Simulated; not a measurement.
Input and command of a calculation (plane waves; scalar-relativistic PAW potentials unless the input names others):

```yaml
crystal:
  lattice:
    - [5.8233577979, 0.0, 0.0]
    - [0.0, 5.2151409708, 0.0]
    - [0.0, 0.0, 23.516444565]
  atoms:
    - { symbol: Ta, position: [0.0, 0.5, 0.3614491968] }
    - { symbol: Ta, position: [0.5, 0.5, 0.3614491968] }
    - { symbol: "N", position: [0.0, 0.0, 0.3614491968] }
    - { symbol: "N", position: [0.5, 0.0, 0.3614491968] }
    - { symbol: Ta, position: [0.25, 0.0, 0.4254674423] }
    - { symbol: Ta, position: [0.75, 0.0, 0.4254674423] }
    - { symbol: "N", position: [-0.0003437437, 0.1857956668, 0.4817519865] }
    - { symbol: "N", position: [0.5003437437, 0.1857956668, 0.4817519865] }
    - { symbol: "N", position: [-0.0001168518, 0.6744843938, 0.4369305625] }
    - { symbol: "N", position: [0.5001168518, 0.6744843938, 0.4369305625] }
    - { symbol: Ta, position: [0.25, 0.4930261174, 0.4934835597] }
    - { symbol: Ta, position: [0.75, 0.4914947311, 0.4927171335] }
    - { symbol: Ta, position: [0.0018546169, -0.0234749525, 0.5551393924] }
    - { symbol: Ta, position: [0.4981453831, -0.0234749525, 0.5551393924] }
    - { symbol: "N", position: [-0.0016616003, 0.6095642844, 0.5507143645] }
    - { symbol: "N", position: [0.5016616003, 0.6095642844, 0.5507143645] }
    - { symbol: I, position: [0.75, 0.0820922255, 0.6557951378] }
basis:
  ecutwfc: 420
kpoints:
  mp_grid: { grid: [5, 6, 1] }
hamiltonian:
  xc: pbe
  dispersion: d3bj
scf:
  occupations: { method: gaussian, width: 0.1 }
  max_iter: 1
output:
  forces: true
  eigenvalues: true
efield:
  axis: 3
  dipole_correction: true
  ramp_width: 0.04
```

```bash
dft run input.yaml --threads 2 --pin off --max-ram 5120MiB --backend cpu --events-out ev --progress --plain --runs-dir out
```

Abridged log:
```
Basis set: ecut = 420 eV, 13925 PW (Γ), exchange–correlation on 80×72×320 points (8 copies of the dense FFT grid, shifted against one another)
Bands: 98, of which v1, the nominal top of the filled ones, is band 81 counted from 1 (80 counted from 0)
Symmetry: 2 space group operations
k-points: 12 of 30 (time reversal used)
SCF iter   1: F=—  HF=-90053.829801 eV  |F-HF|=—  |Δ(HF+E_count)|=         —  Δρ=7.95e-3  dr2=3.61e0  ethr=1.77e-3  p=0.037 e·Å  D=9.48e-3 V/Å  ΔV_dip=-0.22 eV  dr2_dipole=9.44e-1  V_vac-E_F(+/−)=4.24/4.46 eV  ⟨swp⟩=10.8  Hψ=13691  notcnv=0
efield: sawtooth ramp at fractional position 0.9886 (placed from the atoms, in the widest stretch of the axis that holds none; the zero of the levels goes with the place), width 0.0400; the density the first Hamiltonian is built on has a dipole p = 0.037 e·Å; the dipole correction subtracts the counter field D = 9.48e-3 V/Å, which shifts the + side's vacuum level by -0.22 eV against the − side's; the planar-averaged density in the ramp window peaks in size at 7.1e-6 e/Å³
```

**Question.** What is wrong with this input?

**Answer.** The fault is too few SCF iterations (scf.max_iter: not typed → 1, the first being the value of the sound run). Setting it back cures it. The log, from which this was withheld above, says: «Error: did not converge after 1 iterations: dr2 = 3.61e0 (threshold 1.00e-7), under the density mixer `msr1`, which `scf.mixing.algorithm: auto` chose by the deck's other keys (type `scf.mixing.algorithm: msr1` to keep it); raise `scf.max_iter`, which need not help a stalled SCF, or adjust the mixing (`scf.mixing`) or, under a smearing, its width (`scf.occupations.width` …» The run stopped without converging. A reference run on usual settings, whose relaxation ended at this geometry, converged, and the end of its own relaxation has largest force 2.643 eV/Å (on an atom or along a direction that it held fixed), no gap on the mesh.

The run took 32 s on 2 threads of Intel(R) Xeon(R) Processor @ 2.50GHz (Skylake/Cascade Lake) (shared host), peak memory 1.4 GiB.